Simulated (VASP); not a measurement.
# Born charge from the Berry-phase polarisation: plane-wave cutoff (eV) in 8 materials

VASP 6.6.1, Born charge from the Berry-phase polarisation. Wanted: Born charge by displacement within 0.02 e.

Each entry is the loosest tested value from which on all tighter ones lie within half of the tolerance of the tightest run of that material's series.

| Material | Functional | Plane-wave cutoff (eV) |
|---|---|---|
| AgCl (Fm-3m) | PBE | 260 |
| InP (F-43m) | r2SCAN | 260 |
| ZrS₂ (P-3m1) | PBE+D3(BJ) | 260 |
| GaP (F-43m) | r2SCAN | 280 |
| CdTe (F-43m) | PBE | 280 |
| CaSe (Fm-3m) | r2SCAN | 340 |
| ZnS (F-43m) | r2SCAN | 360 |
| LiH (Fm-3m) | r2SCAN | 500 |

## The tuned input of one series: AgCl (Fm-3m), Born charge from the Berry-phase polarisation

PBE, Born charge from Berry-phase polarisation; PAW potentials Ag, Cl (PBE set).

INCAR.step1:
```
ALGO = Normal
EDIFF = 1E-8
ENCUT = 260
GGA = PE
ISMEAR = 0
KPAR = 2
LASPH = T
LCHARG = F
LEPSILON = T
LREAL = F
LWAVE = F
NELM = 120
PREC = Accurate
SIGMA = 0.02
```

INCAR.step2, as INCAR.step1 but for:
```
- EDIFF = 1E-8
- KPAR = 2
- LEPSILON = T
+ DIPOL = 0.127 0.213 0.319
+ EDIFF = 1E-4
+ KPAR = 1
+ LCALCPOL = T
```

KPOINTS.step1:
```
k-points
0
Gamma
  10 10 10
```

KPOINTS.step2:
```
Automatic mesh
0
Gamma
  4 4 4
  0 0 0
```

POSCAR.step1:
```
AgCl
1.0
    0.0000000000      2.8031453128      2.8031453128
    2.8031453128      0.0000000000      2.8031453128
    2.8031453128      2.8031453128      0.0000000000
Ag Cl
1 1
Direct
    0.0000000000      0.0000000000      0.0000000000
    0.5000000000      0.5000000000      0.5000000000
```

POSCAR.step2:
```
AgCl
 1.0000000000000000
    -0.0000000000000000    2.8031453127762229    2.8031453127762229
     2.8031453127762229    0.0000000000000000    2.8031453127762229
     2.8031453127762229    2.8031453127762229    0.0000000000000000
 Ag  Cl
   1   1
Direct
  0.0000000000000000  0.0000000000000000 -0.0000000000000000
  0.5035674211944783  0.4964325788055219  0.4964325788055218
```

POSCAR.step3:
```
AgCl
 1.0000000000000000
    -0.0000000000000000    2.8031453127762229    2.8031453127762229
     2.8031453127762229    0.0000000000000000    2.8031453127762229
     2.8031453127762229    2.8031453127762229    0.0000000000000000
 Ag  Cl
   1   1
Direct
  0.0000000000000000  0.0000000000000000 -0.0000000000000000
  0.4964325788055217  0.5035674211944781  0.5035674211944783
```

Commands (each step's output is kept before the next begins):
```
cat potpaw_PBE.64/Ag/POTCAR potpaw_PBE.64/Cl/POTCAR > POTCAR
cp INCAR.step1 INCAR
cp KPOINTS.step1 KPOINTS
cp POSCAR.step1 POSCAR
mpirun -np 2 vasp_std > vasp.out
rm WAVECAR CHG
cp INCAR.step2 INCAR
cp KPOINTS.step2 KPOINTS
cp POSCAR.step2 POSCAR
mpirun -np 2 vasp_std > vasp.out
rm WAVECAR CHG
cp POSCAR.step3 POSCAR
mpirun -np 2 vasp_std > vasp.out
```

Wall-clock times: PBE relaxation (2 runs, 2 atoms), 29 to 34 min each on 2 MPI ranks; r2SCAN relaxation (5 runs, 2 atoms), 17 to 54 min each on 2 MPI ranks; PBE+D3(BJ) relaxation (3 atoms), 43 min on 4 MPI ranks. They ran on various Intel Xeon processors. Each time covers all that its run computed. The hosts were shared with other jobs.
